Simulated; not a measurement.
## Convergence of NbAs₂ with the k-point mesh

Method: DFT PBE, scalar-relativistic, plane waves, PAW.

```cif
data_structure
_symmetry_space_group_name_H-M 'P 1'
_symmetry_Int_Tables_number 1
_cell_length_a 4.9823
_cell_length_b 4.9823
_cell_length_c 7.7990
_cell_angle_alpha 117.503
_cell_angle_beta 117.503
_cell_angle_gamma 39.852
_cell_volume 108.06
loop_
_atom_site_label
_atom_site_type_symbol
_atom_site_fract_x
_atom_site_fract_y
_atom_site_fract_z
_atom_site_occupancy
Nb1 Nb 0.15740 0.15740 0.19650 1
Nb2 Nb 0.84260 0.84260 0.80350 1
As1 As 0.40590 0.40590 0.10840 1
As2 As 0.59410 0.59410 0.89160 1
As3 As 0.86000 0.86000 0.47200 1
As4 As 0.14000 0.14000 0.52800 1
```

The plane-wave cutoff is 420 eV and the occupation rule is Gaussian smearing, 0.1 eV. The spin treatment is unpolarised.

The atoms stay fixed while the k-point mesh is varied. ΔE is the energy extrapolated to zero smearing, less that of the reference run (18×18×8). The cell isn't necessarily relaxed at this level. The meshes are Γ-centred. Pressure is positive in compression.

Times are rough; the reference took 3.2 min on 1 thread of Intel(R) Xeon(R) Processor @ 2.70GHz, on a shared host, peak memory 2.3 GiB.

```tsv
mesh	ΔE (meV/atom)	P (GPa)	largest change of a force component (eV/Å)	irreducible points	wall time (s)
1×1×1	931	8.48	2.853	1	2
2×2×1	39.9	1.89	1.140	3	2.4
4×4×2	2.88	2.76	0.073	14	6
6×6×4	0.13	2.70	0.024	47	16
8×8×4	0.28	2.70	0.008	78	24
10×10×6	0.17	2.70	0.004	172	46
12×12×6	-0.02	2.69	0.007	242	100
14×14×8	0.03	2.70	0.002	429	130
18×18×8	0.00	2.69	0.000	695	190
```